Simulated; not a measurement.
# MoRh: computed properties

These are results of DFT r2SCAN, scalar-relativistic, plane waves, PAW, not measurements.

Settings: cutoff 500 eV, Γ-centred mesh 18×18×10 on the computed 2-atom cell, Gaussian smearing of 0.10 eV; no spin polarisation.

The structure is relaxed at this level of theory with its symmetry kept. Whether it is the stable form of this composition wasn't checked.

```
CELL_PARAMETERS angstrom
2.75966 0.00000 0.00000
-1.37983 2.38994 0.00000
0.00000 0.00000 4.40663
ATOMIC_POSITIONS crystal
Mo 0.00000 0.00000 0.50000
Rh 0.33333 0.66667 0.00000
```

```json
{"Space group": "P-6m2 (No. 187)", "Volume per atom": "14.53 Å³", "Formation energy from the elements' standard states (uncorrected)": "-0.081 eV/atom", "Generalised Kohn–Sham band gap": "none (metal)", "Density of states at the Fermi level": "1.68 states/eV per cell", "Löwdin character within 0.5 eV of the Fermi level": "Mo 4d 50 %, Rh 4d 40 %", "Bulk modulus": "280 GPa", "Its pressure derivative": "4.6", "Bader charges (e)": "Mo (1 in the cell) 0.50, Rh (1 in the cell) -0.50"}
```

Cost: 6 runs of about 4.5 core-minutes in all, on Intel Xeon 6975P-C (Granite Rapids) (shared hosts).